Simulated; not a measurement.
The system is Ta2Se.

```
Ta Se
1.0
     3.37500    0.00000    0.00000
     0.00000    3.37500    0.00000
     0.00000    0.00000    9.83200
Ta Se
4 2
Direct
  0.00000 0.50000 0.92240
  0.50000 0.00000 0.07760
  0.00000 0.50000 0.24470
  0.50000 0.00000 0.75530
  0.00000 0.50000 0.63350
  0.50000 0.00000 0.36650
```

Program: an electronic-structure code. Alike in all runs: task band structure; potentials or basis built-in PAW; cell as given; k mesh 8 × 8 × 3; smearing fermi-dirac 0.05 eV.

**Question.** Order these runs on this cell by their pressure, lowest first.
A. level LDA; spin off; cutoff (eV) 420
B. level PBEsol; spin SOC, no magnetisation; cutoff (eV) 420
C. level r2SCAN; spin off; cutoff (eV) 500

**Answer.** A (-6.7 GPa), B (-2.9 GPa), C (0.7 GPa).

Caveats: the PAW data sets come from PBE, with cores solved anew for the run's functional, which leaves a small shift of forces and pressure.

Cost: 3 timed runs behind this (inputs of 6 atoms) took 37 s to 4.8 min of wall time each, on 2 threads of Intel Xeon at 2.5 GHz (Skylake/Cascade Lake). The hosts were shared with other jobs. The program was a development build.
